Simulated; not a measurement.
Geometry optimisation: input, command and trajectory.

```yaml
crystal:
  lattice:
    - [4.4429259372, 0.0, 0.0]
    - [0.0, 4.4429259372, 0.0]
    - [0.0, 0.0, 7.2603532174]
  atoms:
    - { symbol: Na, position: [0.5, 0.0, 0.1746492897] }
    - { symbol: Na, position: [0.0, 0.5, 0.8253507103] }
    - { symbol: Cu, position: [0.0, 0.0, 0.5] }
    - { symbol: Cu, position: [0.5, 0.5, 0.5] }
    - { symbol: Te, position: [0.5, 0.0, 0.7188422678] }
    - { symbol: Te, position: [0.0, 0.5, 0.2811577322] }
basis:
  ecutwfc: 500
kpoints:
  mp_grid: { grid: [6, 6, 4] }
hamiltonian:
  xc: r2scan
scf:
  occupations: { method: gaussian, width: 0.02 }
output:
  forces: true
  stress: true
  eigenvalues: true
  write_density: true
  write_potential: true
  elf: true
  volumetric_format: npy
relax:
  adjacent_minimum: "off"
  f_tol: 0.01
  max_steps: 30
  cell: { stress_tol: 0.1, fix: [volume] }
```

```bash
dft run input.yaml --threads 1 --pin off --max-ram 2560MiB --backend cpu --events-out ev --progress --plain --runs-dir out
```

These are results of DFT r2SCAN, scalar-relativistic, plane waves, PAW, not measurements.

The volume is held at 1.06 times that of the relaxed cell.

Of 5 frames 4 are shown, positions in Å and forces in eV/Å; the SCF threshold varies from step to step. Steps run on the plane waves of an earlier cell, with a Pulay correction in the pressure. The basis is chosen afresh for the last frame, the zero of the energies, and at times for earlier ones too; energy and pressure step there, also at an unchanged geometry.

```xyz
6
Lattice="4.4429 0.0000 0.0000 0.0000 4.4429 0.0000 0.0000 0.0000 7.2604" Properties=species:S:1:pos:R:3:forces:R:3 pbc="T T T" step=1 free_energy_over_end_meV_per_atom=0.72 pressure_GPa=-2.16
Na    2.2215    0.0000    1.2680    0.0000    0.0000    0.0320
Na    0.0000    2.2215    5.9923    0.0000    0.0000   -0.0320
Cu    0.0000    0.0000    3.6302    0.0000    0.0000    0.0000
Cu    2.2215    2.2215    3.6302    0.0000    0.0000    0.0000
Te    2.2215    0.0000    5.2190    0.0000    0.0000   -0.1484
Te    0.0000    2.2215    2.0413    0.0000    0.0000    0.1484
6
Lattice="4.4393 0.0000 0.0000 0.0000 4.4393 0.0000 0.0000 0.0000 7.2723" Properties=species:S:1:pos:R:3:forces:R:3 pbc="T T T" step=2 free_energy_over_end_meV_per_atom=0.20 pressure_GPa=-1.75
Na    2.2196    0.0000    1.2754    0.0000    0.0000    0.0183
Na    0.0000    2.2196    5.9969    0.0000    0.0000   -0.0183
Cu    0.0000    0.0000    3.6362    0.0000    0.0000    0.0000
Cu    2.2196    2.2196    3.6362    0.0000    0.0000    0.0000
Te    2.2196    0.0000    5.1943    0.0000    0.0000    0.0703
Te    0.0000    2.2196    2.0780    0.0000    0.0000   -0.0703
6
Lattice="4.4359 0.0000 0.0000 0.0000 4.4359 0.0000 0.0000 0.0000 7.2835" Properties=species:S:1:pos:R:3:forces:R:3 pbc="T T T" step=3 free_energy_over_end_meV_per_atom=0.02 pressure_GPa=-1.85
Na    2.2179    0.0000    1.2830    0.0000    0.0000    0.0112
Na    0.0000    2.2179    6.0005    0.0000    0.0000   -0.0112
Cu    0.0000    0.0000    3.6417    0.0000    0.0000    0.0000
Cu    2.2179    2.2179    3.6417    0.0000    0.0000    0.0000
Te    2.2179    0.0000    5.2121    0.0000    0.0000    0.0023
Te    0.0000    2.2179    2.0714    0.0000    0.0000   -0.0023
6
Lattice="4.4345 0.0000 0.0000 0.0000 4.4345 0.0000 0.0000 0.0000 7.2881" Properties=species:S:1:pos:R:3:forces:R:3 pbc="T T T" step=5 free_energy_over_end_meV_per_atom=0.00 pressure_GPa=-1.83
Na    2.2172    0.0000    1.2929    0.0000    0.0000   -0.0015
Na    0.0000    2.2172    5.9952    0.0000    0.0000    0.0015
Cu    0.0000    0.0000    3.6440    0.0000    0.0000    0.0000
Cu    2.2172    2.2172    3.6440    0.0000    0.0000    0.0000
Te    2.2172    0.0000    5.2158    0.0000    0.0000   -0.0006
Te    0.0000    2.2172    2.0723    0.0000    0.0000    0.0006
```

Time: 2.1 min on 1 thread of Arm Neoverse V2, on a shared host, peak memory 0.82 GiB.